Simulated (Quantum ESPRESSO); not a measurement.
Runs of Quantum ESPRESSO 7.5 on Te2Au. The structure is monoclinic, space group C2/m (No. 12). Conventional cell: a = 7.195 Å, b = 4.415 Å, c = 5.070 Å, α = 90.00°, β = 90.04°, γ = 90.00°. Au (site symmetry 2/m) is surrounded by 6 Te at 2.67 to 2.98 Å. Around Te (site symmetry m) lie 3 Au at 2.67 to 2.98 Å. 

```csv
task,level,potentials or basis,U,cell,k mesh,cutoff (eV),smearing,form of the LDA correlation,mixing beta,start of the occupations,hubbard projectors,q mesh,gap on the mesh (eV),pressure (GPa),largest force (eV/Å)
phonons,LDA,JTH 2.0 LDA,-,relaxed,6 × 6 × 4,490,gaussian 0.2 eV,PW92,0.5,-,-,-,none,0.0,-
phonons,PBEsol,GBRV 1.5 PBEsol,-,relaxed,6 × 6 × 4,612,gaussian 0.272 eV,-,0.5,-,-,-,none,0.0,-
Hubbard U by linear response,LDA+U,JTH 2.0 LDA,Au d U = 2 eV,as given,6 × 6 × 4,490,cold 0.2 eV,PW92,0.3,default,ortho-atomic,2 × 2 × 2,none,-2.6,0.26
Wannier functions,LDA,JTH 2.0 LDA,-,as given,5 × 5 × 4,490,fermi-dirac 0.05 eV,PW92,0.5,-,-,-,none,(a),0.13
```

Alike in all rows: no spin polarisation.

Estimate the missing entries.

(a) -3.8.

Caveats: the cutoff is low for these files, which shifts pressure and relaxed volume (some runs); the mesh is thin for the phonons of a metal (some runs); the cell relaxed to another space group than the one typed (some runs); U without spin polarisation on a metal has little footing (some runs); the U is typed as a test and isn't derived for this compound (some runs).

A k mesh can miss the band edges, and the runs leave out spin-orbit coupling on Au, Te.

A gap of «none» marks a metal or a gap under the smearing width.

Not every run made on this cell is shown here.

Time and hardware: 4 timed runs behind this took 4.4 to 30 min of wall time each, on one thread of various Arm Neoverse processors. Of these: LDA phonon run, 21 min; PBEsol phonon run, 28 min. This isn't a like-for-like benchmark. The hosts were shared, so the times are rough.
